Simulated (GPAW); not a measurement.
# CsBr (Pm-3m) in GPAW: reference runs, part 2 of 2

GPAW 26.7.0.

### Step 4. Equation of state, PBE

run.py reads:

```python
from ase import Atoms
from ase.eos import EquationOfState
from ase.io import Trajectory
from ase.units import GPa
from gpaw import GPAW, PW

atoms = Atoms(['Cs', 'Br'],
              cell=[[4.32562222, 0.0, 0.0],
                    [0.0, 4.32562222, 0.0],
                    [0.0, 0.0, 4.32562222]],
              scaled_positions=[[0.0, 0.0, 0.0],
                                [0.5, 0.5, 0.5]],
              pbc=True)

traj = Trajectory('eos.traj', 'w')
volumes, energies = [], []
for x in [0.94, 0.96, 0.98, 1.0, 1.02, 1.04, 1.06]:
    a = atoms.copy()
    a.set_cell(atoms.cell * x**(1 / 3), scale_atoms=True)
    calc = GPAW(mode=PW(600),
                xc='PBE',
                kpts={'size': (6, 6, 6), 'gamma': True},
                occupations={'name': 'fermi-dirac', 'width': 0.05},
                nbands=16,
                convergence={'density': 1e-05, 'energy': 1e-05},
                maxiter=150,
                txt=f'eos-{x:.2f}.txt')
    a.calc = calc
    energies.append(a.get_potential_energy(force_consistent=True))
    volumes.append(a.get_volume())
    p = -a.get_stress()[:3].mean() / GPa
    calc.write(f'eos-{x:.2f}.gpw')
    traj.write(a)
    print(f'{x:.2f} {volumes[-1]:10.4f} A^3 {energies[-1]:14.6f} eV {p:9.3f} GPa', flush=True)

v0, e0, B = EquationOfState(volumes, energies, eos='birchmurnaghan').fit()
print(f'V0 = {v0:.4f} A^3, E0 = {e0:.6f} eV, B0 = {B / GPa:.2f} GPa')
```

Potentials or basis: GPAW PAW data sets (gpaw-data 1.2.1), pw.

On the command line:

```
$ OMP_NUM_THREADS=1 python run.py
```

Output:

```text
__  _  _
 | _ |_)|_||  |
 |__||  | ||/\| - 26.7.0

Input parameters:
  mode=PW(ecut=600.0),
  convergence={'density': 1e-05, 'energy': 1e-05},
  kpts=MonkhorstPack(size=(6, 6, 6), gamma=True),
  maxiter=150,
  nbands=16,
  occupations=Occupations(name='fermi-dirac', width=0.05),
  xc=XC(name='PBE')

Diagonalizing LCAO Hamiltonian
Converting LCAO to pw mode
    .---------.
   /|         |
  / |         |
 *  |         |
 |  |   Br    |
 |  .---------.
 | /         /
 |/         /
 Cs--------*

Atoms  # Å, Bohr magnetons
|   | symbol |        x |        y |        z |    initial magnetic moments |
|---|--------|----------|----------|----------|-----------------------------|
| 0 |     Cs | 0.000000 | 0.000000 | 0.000000 | ( 0.0000,  0.0000,  0.0000) |
| 1 |     Br | 2.133580 | 2.133580 | 2.133580 | ( 0.0000,  0.0000,  0.0000) |

Unit cell  # Å
| periodic |        x |        y |        z |  lengths |    angles |
|----------|----------|----------|----------|----------|-----------|
[... 196 lines left out ...]
|iter:   7| |   -5.957569c| -6.34 | -3.42 |
|iter:   8| |   -5.957570c| -7.52c| -4.06 |
|iter:   9| |   -5.957570c| -7.95c| -5.05c|

Converged in 9 steps
Energy contributions relative to reference atoms: (reference = -282702.324215)

Energy contributions:
  Kinetic:           9.310749
  Coulomb:          -8.377177
  Zero:             -0.041804
  External:          0.000000
  Xc:               -6.849338
  Entropy:           0.000000
  Spinorbit:         0.000000
  ----------------------------
  Free energy:      -5.957570
  Extrapolated:     -5.957570

dipole moment: (-23.999978, -23.999978, -23.999978)  # |e|*Ang

Fermi level: 4.301
Eigenvalues  # (at kpt = [0.000, 0.000, 0.000])
| band index |      eig [eV] | occ [0-2] |
|------------|---------------|-----------|
|          0 |       -17.362 |     2.000 |
|          1 |       -10.002 |     2.000 |
|          2 |        -3.980 |     2.000 |
|          3 |        -3.980 |     2.000 |
|          4 |        -3.980 |     2.000 |
|          5 |         2.372 |     2.000 |
[... 8 lines left out ...]
|         14 |        14.537 |     0.000 |
|         15 |        14.537 |     0.000 |

Gap: 4.580 eV
Transition (v -> c):
  (s=0, k=0, n=7, [0.00, 0.00, 0.00]) -> (s=0, k=0, n=8, [0.00, 0.00, 0.00])
No difference between direct/indirect transitions

Stress tensor  # eV/Ang^3
|         x |         y |         z |
|-----------|-----------|-----------|
| -0.008371 |  0.000000 |  0.000000 |
|  0.000000 | -0.008371 |  0.000000 |
|  0.000000 |  0.000000 | -0.008371 |

# Writing to eos-0.96.gpw (mode='')
```

stdout:

```text
0.94    76.0805 A^3      -5.941934 eV     1.755 GPa
0.96    77.6993 A^3      -5.957570 eV     1.341 GPa
0.98    79.3180 A^3      -5.969321 eV     0.973 GPa
1.00    80.9368 A^3      -5.977550 eV     0.646 GPa
1.02    82.5555 A^3      -5.982669 eV     0.355 GPa
1.04    84.1742 A^3      -5.985014 eV     0.095 GPa
1.06    85.7930 A^3      -5.984874 eV    -0.136 GPa
V0 = 84.8789 A^3, E0 = -5.985241 eV, B0 = 12.25 GPa
```

eos-0.94.txt:

```text
SCF iterations
|iter     | |      energy | eigst |  dens |
|---------|-|-------------|-------|-------|
|iter:   1| |   -6.279110 | -0.96 |       |
|iter:   2| |   -6.218531 | -3.10 | -1.26 |
|iter:   3| |   -5.944787 | -2.15 | -1.29 |
|iter:   4| |   -5.941471 | -3.76 | -1.77 |
|iter:   5| |   -5.941820 | -4.42 | -2.18 |
[... 40 lines left out ...]
|         14 |        14.782 |     0.000 |
|         15 |        14.783 |     0.000 |

Gap: 4.661 eV
Transition (v -> c):
  (s=0, k=0, n=7, [0.00, 0.00, 0.00]) -> (s=0, k=0, n=8, [0.00, 0.00, 0.00])
No difference between direct/indirect transitions

Stress tensor  # eV/Ang^3
|         x |         y |         z |
|-----------|-----------|-----------|
| -0.010955 |  0.000000 |  0.000000 |
|  0.000000 | -0.010955 |  0.000000 |
|  0.000000 |  0.000000 | -0.010955 |

# Writing to eos-0.94.gpw (mode='')
```

It took 81 s on 1 thread of Intel Xeon Platinum 8259CL at 2.50GHz (Skylake/Cascade Lake), shared host; peak memory 0.23 GiB.

What came out:

```yaml
Equilibrium_volume: 42.44 Å³/atom
Bulk_modulus: 12.3 GPa
Pressure_derivative_of_the_bulk_modulus: 4.9
```

Energy against volume, from the lowest point:
```
volume (Å³/atom)  energy (meV/atom)
          38.040              21.54
          38.850              13.72
          39.659               7.85
          40.468               3.73
          41.278               1.17
          42.087               0.00
          42.896               0.07
```

### Step 5. The runs side by side

| task | cell | gap on the mesh (eV) | pressure (GPa) |
| --- | --- | --- | --- |
| single point | as given | 4.42 | 0.6 |
| single point | atoms moved at random, drawn with an rms of 0.05 Å | 4.42 | 0.7 |
| equation of state | as given | - | - |

Alike in all rows: level PBE; potentials or basis GPAW PAW data sets (gpaw-data 1.2.1), pw; no spin polarisation; k mesh 6 × 6 × 6; cutoff (eV) 600; smearing fermi-dirac 0.05 eV.

Caveats: spin-orbit coupling is left out, which moves the levels of the heavy elements (some runs).

Total energies depend on the potentials used, so only differences within one code and one set of settings carry meaning.
